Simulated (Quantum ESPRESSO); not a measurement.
# CaMn2P2 (P-3m1) in Quantum ESPRESSO: reference runs, part 2 of 2

Quantum ESPRESSO 7.5. Earlier steps stand in the parts before.

### 3 Single point, PBE, collinear spin, ferromagnetic start (atoms moved at random, drawn with an rms of 0.05 Å)

pw.in

```
&CONTROL
  calculation = 'scf'
  prefix = 'pwscf'
  outdir = './tmp'
  pseudo_dir = './pseudo'
  tprnfor = .true.
  tstress = .true.
  disk_io = 'nowf'
/
&SYSTEM
  ibrav = 0
  nat = 5
  ntyp = 3
  ecutwfc = 65
  ecutrho = 780
  nbnd = 37
  occupations = 'smearing'
  smearing = 'fd'
  degauss = 0.00367493
  nspin = 2
  starting_magnetization(1) = 0.2667
  starting_magnetization(2) = 0
  starting_magnetization(3) = 0
/
&ELECTRONS
  conv_thr = 1d-09
  electron_maxstep = 120
  mixing_beta = 0.3
/
ATOMIC_SPECIES
Mn    54.9380 mn_pbe_v1.5.uspp.F.UPF
Ca    40.0780 Ca_pbe_v1.uspp.F.UPF
P     30.9738 P.pbe-n-rrkjus_psl.1.0.0.UPF
CELL_PARAMETERS angstrom
   3.7945547274    0.0000000000    0.0000000000
  -1.8972773637    3.2861807900    0.0000000000
   0.0000000000    0.0000000000    6.7817440000
ATOMIC_POSITIONS crystal
Mn     0.6759300000    0.3261750000    0.3868330000
Mn     0.3465630000    0.6819980000    0.6143520000
Ca    -0.0289380000   -0.0164530000    0.0016910000
P      0.3401900000    0.6568830000    0.2783470000
P      0.6520810000    0.3185160000    0.7169230000
K_POINTS automatic
8 8 4 0 0 0
```

Potentials or basis: SSSP 1.3 efficiency PBE.

Started as:

```bash
> OMP_NUM_THREADS=1 mpirun -n 2 pw.x -nk 2 -in pw.in > pw.out
```

pw.out:

```text
This program is part of the open-source Quantum ESPRESSO suite
     for quantum simulation of materials; please cite
         "P. Giannozzi et al., J. Phys.:Condens. Matter 21 395502 (2009);
         "P. Giannozzi et al., J. Phys.:Condens. Matter 29 465901 (2017);
         "P. Giannozzi et al., J. Chem. Phys. 152 154105 (2020);
     in publications or presentations arising from this work. More details at

     K-points division:     npool     =       2
     Subspace diagonalization in iterative solution of the eigenvalue problem:
     a serial algorithm will be used

     G-vector sticks info
     --------------------
     sticks:   dense  smooth     PW     G-vecs:    dense   smooth      PW
     Sum        2749     925    265               209909    40469    6299

     Using Slab Decomposition

     bravais-lattice index     =            0
     lattice parameter (alat)  =       7.1707  a.u.
     unit-cell volume          =     570.6769 (a.u.)^3
     number of atoms/cell      =            5
     number of atomic types    =            3
     number of electrons       =        50.00
     number of Kohn-Sham states=           37
     kinetic-energy cutoff     =      65.0000  Ry
     charge density cutoff     =     780.0000  Ry
     scf convergence threshold =      1.0E-09
     mixing beta               =       0.3000
     number of iterations used =            8  plain     mixing
     Exchange-correlation= PBE
                           (   1   4   3   4   0   0   0)
[... 89 lines left out ...]
     new r_m :   0.2397 (alat units)  1.7187 (a.u.) for type    3

     Initial potential from superposition of free atoms

     starting charge      48.9941, renormalised to      50.0000
     Starting wfcs are   44 randomized atomic wfcs

     Self-consistent Calculation

     iteration #  1     ecut=    65.00 Ry     beta= 0.30
     Davidson diagonalization with overlap
     ethr =  1.00E-02,  avg # of iterations =  3.7

     total energy              =    -525.27486543 Ry
     estimated scf accuracy    <       1.63937703 Ry
[... 214 lines left out ...]
     iteration # 23     ecut=    65.00 Ry     beta= 0.30
     Davidson diagonalization with overlap
     ethr =  3.35E-12,  avg # of iterations =  3.6

     Magnetic moment per site  (integrated on atomic sphere of radius R)
     atom   1 (R=0.240)  charge= 12.6981  magn=  1.9139
     atom   2 (R=0.240)  charge= 12.7029  magn=  1.8377
     atom   3 (R=0.304)  charge=  8.2361  magn= -0.0015
     atom   4 (R=0.240)  charge=  2.5037  magn= -0.0751
     atom   5 (R=0.240)  charge=  2.5154  magn= -0.0773

     End of self-consistent calculation

     Number of k-points >= 100: set verbosity='high' to print the bands.

     the Fermi energy is    11.0306 ev

!    total energy              =    -525.68246397 Ry
     estimated scf accuracy    <          6.2E-10 Ry
     smearing contrib. (-TS)   =      -0.00209484 Ry
     internal energy E=F+TS    =    -525.68036913 Ry

     The total energy is F=E-TS. E is the sum of the following terms:
     one-electron contribution =    -342.64101375 Ry
     hartree contribution      =     189.97261373 Ry
     xc contribution           =     -74.03430821 Ry
     ewald contribution        =    -298.97766090 Ry

     total magnetization       =     3.94 Bohr mag/cell
     absolute magnetization    =     4.48 Bohr mag/cell

     convergence has been achieved in  23 iterations

     Forces acting on atoms (cartesian axes, Ry/au):

     atom    1 type  1   force =    -0.00639075    0.00222014   -0.01720312
     atom    2 type  1   force =    -0.01231529   -0.04706059    0.00111554
     atom    3 type  2   force =     0.01620894    0.00477930   -0.00551664
     atom    4 type  3   force =    -0.00747340    0.00236985    0.01110026
     atom    5 type  3   force =     0.00997050    0.03769130    0.01050396

     Total force =     0.069573     Total SCF correction =     0.000066

     Computing stress (Cartesian axis) and pressure

          total   stress  (Ry/bohr**3)                   (kbar)     P=        3.27
  -0.00009357  -0.00001392  -0.00000230          -13.76       -2.05       -0.34
  -0.00001392   0.00010177   0.00002782           -2.05       14.97        4.09
  -0.00000230   0.00002782   0.00005844           -0.34        4.09        8.60

=------------------------------------------------------------------------------=
   JOB DONE.
=------------------------------------------------------------------------------=
```

Hardware: 2 MPI ranks of Arm Neoverse V1, shared host.

What came out:

```
Free energy                                           : -7152.2743 eV
Pressure                                              : 0.3 GPa
Largest force                                         : 1.251 eV/Å
Band gap on the k mesh                                : none (metal or under the smearing width)
Net moment                                            : 3.94 μB per cell
Absolute moment                                       : 4.48 μB per cell
Site moments                                          : Mn +1.91, +1.84; Ca -0.00; P -0.08 μB
Valence electrons inside the program's atomic spheres : Mn 12.70; Ca 8.24; P 2.50, 2.52
```

Forces on the atoms (eV/Å):
```
Mn  -0.164  0.057 -0.442
Mn  -0.317 -1.210  0.029
Ca   0.417  0.123 -0.142
P   -0.192  0.061  0.285
P    0.256  0.969  0.270
```

Levels at points of the mesh, in eV from the Fermi level:
Spin up:
```csv
k point,band 25,band 26,band 27,band 28,band 29,band 30
"(0.00, 0.00, 0.00)",-0.74,1.32,1.38,1.98,2.37,2.64
"(0.00, 0.00, -0.50)",-0.82,0.45,1.41,1.52,2.04,2.17
"(0.00, -0.50, 0.00)",-0.96,-0.89,-0.86,-0.68,0.19,1.47
"(0.00, -0.50, -0.50)",-1.06,-0.95,-0.84,-0.40,0.82,1.83
"(0.50, -0.50, 0.00)",-0.91,-0.83,-0.66,-0.66,0.09,1.52
"(-0.50, 0.00, 0.00)",-0.91,-0.81,-0.63,-0.59,0.14,1.58
"(0.50, -0.50, -0.50)",-0.94,-0.84,-0.76,-0.47,0.95,1.93
"(-0.50, 0.00, -0.50)",-0.93,-0.82,-0.74,-0.44,1.00,1.98
```
Spin down:
```
             k point  band 21  band 22  band 23  band 24  band 25  band 26
  (0.00, 0.00, 0.00)    -0.80    -0.54     0.71     0.88     0.90     2.16
 (0.00, 0.00, -0.50)    -0.64    -0.36     0.68     0.71     0.80     1.24
 (0.00, -0.50, 0.00)    -1.13    -0.81    -0.38     0.23     0.37     0.58
(0.00, -0.50, -0.50)    -0.91    -0.88    -0.38    -0.19     0.50     0.71
 (0.50, -0.50, 0.00)    -1.15    -0.95    -0.29     0.34     0.35     0.81
 (-0.50, 0.00, 0.00)    -1.12    -0.94    -0.30     0.32     0.47     0.82
(0.50, -0.50, -0.50)    -1.00    -0.91    -0.35    -0.12     0.71     0.82
(-0.50, 0.00, -0.50)    -1.00    -0.83    -0.36    -0.04     0.71     0.87
```

Caveat: only a ferromagnetic start was run, and an antiferromagnetic order may lie lower in energy.

### 4 Comparison with measurements

Step 2. Measured gap of CaMn2P2: 0.088 eV (from transport; “First-order transitions at the Neel temperatures of trigonal SrMn2P2 and CaMn2P2 single crystals containing corrugated-honeycomb Mn sublattices”, 2021, arxiv:2105.02394). This calculation gives 0.00 eV (-0.09 eV). The value is that of PBE on a finite k mesh, which can miss the band edges, without temperature or zero-point motion. Semilocal functionals fall short of measured gaps as a rule. The run's magnetic order (collinear spin, ferromagnetic start) needn't be the measured crystal's. The cell is a database's relaxed one, not the measured one, which moves gaps too.
